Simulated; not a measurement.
## Calculated Lu-175 nuclear quadrupole resonance for LuVO4

Cell: an entry of the Crystallography Open Database (COD) (listed for 973 K), atoms as given.

```cif
data_LuVO4
_symmetry_space_group_name_H-M 'I4_1/amd:1'
_symmetry_Int_Tables_number 141
_cell_length_a 7.0395
_cell_length_b 7.0395
_cell_length_c 6.2796
_cell_angle_alpha 90.000
_cell_angle_beta 90.000
_cell_angle_gamma 90.000
loop_
_atom_site_label
_atom_site_type_symbol
_atom_site_symmetry_multiplicity
_atom_site_Wyckoff_symbol
_atom_site_fract_x
_atom_site_fract_y
_atom_site_fract_z
Lu Lu 4 a 0.0000 0.5000 0.2500
V V 4 b 0.0000 0.0000 0.5000
O O 16 h 0.0000 0.1861 0.3316
```

One atom of each set is listed; the run and its k-mesh use a cell of 12 atoms with edges of 5.89, 5.89, 5.89 Å.

The numbers come from a DFT calculation (PBE, plane waves and PAW (field gradients read without the response of the frozen cores, which leaves them typically 4 to 6 % off), scalar-relativistic, 420 eV cutoff, Γ-centred 5×5×5 k-points, Fermi–Dirac smearing 0.02 eV).

Lu-175: I = 7/2, Q = 3490 mb (year-2017 value). Static lattice, zero field.

Question: Predict the zero-field Lu-175 lines of each site.

Answer: For I = 7/2 and η = 0 the lines are |C_Q|/14 times 1, 2 and 3; η shifts the lowest up most.

```csv
site,atoms,V_zz (10²¹ V/m²),C_Q (MHz),η,line frequencies (MHz)
Lu,2,13.49,1138,0.00,"81.3, 162.6, 243.9"
```

Question: And for Lu-176 (I = 7, Q = 4970 mb) on Lu?

Answer: C_Q scales with Q to 1621 MHz, with lines at 13.4, 40.1, 66.8, 93.5, 120.2, 146.9, 173.7 MHz.

An axis of threefold or higher order runs through Lu, so V_zz lies along it and η is zero.

The calculated pressure of 5 GPa (PBE) comes largely from the unrelaxed atoms: it is 1.4 GPa once they are relaxed in the same cell. The largest force is 1.6 eV/Å, so the atoms aren't at the calculated equilibrium and relaxing them would move these values. Without spin–orbit coupling the gradients at and beside Lu can be off by some per cent, at some sites by more.

Time and hardware: of two timed runs behind this (inputs of 12 atoms), the shorter needed 19 s of wall time and the longer 36 s, on one thread of Intel Xeon 6975P-C (Granite Rapids). Launch command: `dft run input.yaml --threads 1 --pin off --max-ram 3072MiB --backend cpu --events-out ev --progress --plain --runs-dir out`. The hosts were shared, so the times are rough. The program was a development build.
